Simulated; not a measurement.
Runs of the program on YSn3. It takes space group Pm-3m (No. 221, cubic). Conventional cell: a = 4.700 Å, b = 4.700 Å, c = 4.700 Å, α = 90.00°, β = 90.00°, γ = 90.00°. Sn (site symmetry 4/mmm) is surrounded by 8 Sn at 3.32 Å and 4 Y at 3.32 Å. Y (site symmetry m-3m) has 12 Sn at 3.32 Å as nearest neighbours. The cell is a database's computed one.

| task | level | cutoff (eV) | basis error allowed | pressure (GPa) |
| --- | --- | --- | --- | --- |
| band structure | PBEsol | 152 | 0.002 eV/atom | -1.9 |
| band structure | LDA | 152 | 0.002 eV/atom | (a) |
| single point | PBEsol | 165 | 0.001 eV/atom | -1.9 |
| band structure | r2SCAN | 152 | 0.002 eV/atom | 0.0 |

Alike in all rows: potentials or basis all-electron LAPW, scalar-relativistic; no spin polarisation; cell as given; k mesh 6 × 6 × 6; smearing fermi-dirac 0.05 eV.

Fill in the values left out.

(a) -3.7.

Not every run made on this cell is shown here.

Run times: 4 timed runs behind this (inputs of 4 atoms) took 8.5 to 33 s of wall time each, on 2 threads of Arm Neoverse V2 or Intel Xeon at 2.5 GHz (Skylake/Cascade Lake). The hosts were shared with other jobs. The program was a development build.
